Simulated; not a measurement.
## Property card for CaMg

Computed with DFT r2SCAN, scalar-relativistic, plane waves, PAW.

Cutoff 500 eV; k points 8×8×6 on the computed 6-atom cell (Γ-centred); Gaussian smearing, width 0.10 eV; no spin polarisation.

The structure is relaxed at this level of theory with its symmetry kept. Whether it is the stable form of this composition wasn't checked.

```cif
data_structure
_symmetry_space_group_name_H-M 'C2/m'
_symmetry_Int_Tables_number 12
_cell_length_a 11.5714
_cell_length_b 5.5038
_cell_length_c 6.8392
_cell_angle_alpha 90.000
_cell_angle_beta 119.174
_cell_angle_gamma 90.000
_cell_volume 380.31
loop_
_atom_site_label
_atom_site_type_symbol
_atom_site_symmetry_multiplicity
_atom_site_Wyckoff_symbol
_atom_site_fract_x
_atom_site_fract_y
_atom_site_fract_z
_atom_site_occupancy
Ca1 Ca 2 a 0.50000 0.50000 0.00000 1
Ca2 Ca 4 i 0.35953 0.00000 0.19562 1
Mg1 Mg 4 i 0.20320 0.50000 0.35828 1
Mg2 Mg 2 c 0.50000 0.50000 0.50000 1
```

- Space group: C2/m (No. 12)
- Volume per atom: 31.69 Å³
- Formation energy from the elements' standard states (uncorrected): -0.023 eV/atom
- Generalised Kohn–Sham band gap: none (metal)
- Density of states at the Fermi level: 4.05 states/eV per cell
- Bader charges (e): Ca (1 in the cell) 1.11, Ca (2 in the cell) 1.14, Mg (2 in the cell) -0.93, Mg (1 in the cell) -1.53

Cost: 1 run of about 6.4 core-minutes, on Intel Xeon 6975P-C (Granite Rapids) (shared hosts).